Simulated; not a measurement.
Crystal: ZnSiP2.

```
Zn P Si
1.0
    -2.68670    2.68670    5.23003
     2.68670   -2.68670    5.23003
     2.68670    2.68670   -5.23003
Zn P Si
2 4 2
Direct
  0.75000 0.25000 0.50000
  0.00000 0.00000 0.00000
  0.14230 0.62500 0.01730
  0.60770 0.12500 0.98270
  0.87500 0.85770 0.48270
  0.37500 0.39230 0.51730
  0.25000 0.75000 0.50000
  0.50000 0.50000 0.00000
```

The cell is a database's computed one.

- Program: an electronic-structure code
- Task: relaxation of cell and atoms
- Functional: PBE
- Potentials or basis: JTH PAW
- Cutoff: 1080 eV (not typed: the program's choice for these potentials)
- k mesh: 7 × 7 × 7
- Occupations: fermi-dirac, width 0.05 eV
- Spin: no spin polarisation

At the start: volume 18.88 Å³/atom.

Task: Where does the relaxation end?

Result: It ends after 4 steps and the volume is 19.32 Å³/atom (+2.4 %); space group I-42d (No. 122, to 0.05 Å).

Step by step:
```csv
step,energy change (eV),largest force (eV/Å),volume (Å³)
1,0.0000,0.0519,151.01
2,-0.0207,0.0119,153.34
3,-0.0236,0.0026,154.57
4,-0.0237,0.0026,154.57
```

Final structure:
```
Zn P Si
1.0
    -2.70840    2.70840    5.26784
     2.70840   -2.70840    5.26784
     2.70840    2.70840   -5.26784
Zn P Si
2 4 2
Cartesian
  0.0000 2.7084 2.6339
  0.0000 0.0000 0.0000
  1.3542 -1.2608 3.9509
  1.3542 3.9691 -1.3170
  1.2608 1.3542 6.5848
  1.4476 1.3542 1.3170
  2.7084 0.0000 2.6339
  0.0000 0.0000 5.2678
```

Caveat: the plane-wave basis is chosen anew once the cell has moved, so the energies of steps on either side of that aren't comparable.

Time and hardware: the PBE cell relaxation behind this (8 atoms in its input) took 2.1 min on 4 threads of Arm Neoverse V1, with a peak memory of 1.6 GiB. Command: `dft run input.yaml --threads 4 --pin off --max-ram 11264MiB --backend cpu --events-out ev --progress --plain --runs-dir out`. The host was shared, and the program was a development build.
